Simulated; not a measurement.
**PdRh under changes of volume**

One of the cells (14.811 Å³/atom); the others are scaled copies at fixed shape and fractional positions:

```
Pd Rh
1.0
     1.37921    0.79629    4.49525
    -1.37921    0.79629    4.49525
     0.00000   -1.59258    4.49525
Pd Rh
1 1
Direct
  0.00000 0.00000 0.00000
  0.50000 0.50000 0.50000
```

The cell comes from a database or a generator and needn't be the stable form of this composition.

| Property | Result |
| --- | --- |
| Program | unnamed code |
| Functional | PBEsol |
| Potentials or basis | built-in PAW |
| Cutoff | 420 eV (not typed: the program's choice for these potentials) |
| k mesh | 11 × 11 × 11 |
| Occupations | fermi-dirac, width 0.05 eV |
| Spin | no spin polarisation |

```tsv
volume (Å³/atom)	energy over the lowest point (meV/atom)	pressure (GPa)
13.922	0.00	1.8
14.218	1.69	-3.3
14.515	12.23	-7.8
14.811	30.52	-11.7
15.107	55.58	-15.1
15.403	86.53	-18.1
15.699	?	?
```

Problem. What does the run at 15.699 Å³/atom give?

Solution. Energy over the lowest point 122.61 meV/atom; pressure -20.7 GPa.

Worked out: A Birch-Murnaghan fit of order 3 (a polynomial in V^(-2/3)) to the other rows has its minimum at 14.02 Å³/atom with B0 = V·E''(V) = 248 GPa and B' = 5.3 at fixed shape and positions, which overstates the stiffness. It gives 122.66 meV/atom at 15.699 Å³/atom, against the run's 122.61, and -dE/dV = -20.8 GPa, against -20.7.

Energies are extrapolated to zero smearing.

Caveats: the PAW data sets come from PBE, with cores solved anew for the run's functional, which leaves a small shift of forces and pressure.

Run times: 7 timed runs behind this (PBEsol single point; inputs of 2 atoms) took 3.3 to 5.6 s of wall time each (median 5 s), on one thread of Intel Xeon at 2.3 GHz. Launch command: `dft run input.yaml --threads 1 --pin off --max-ram 3584MiB --backend cpu --events-out ev --progress --plain --runs-dir out`. The hosts were shared, so the times are rough. The program was a development build.
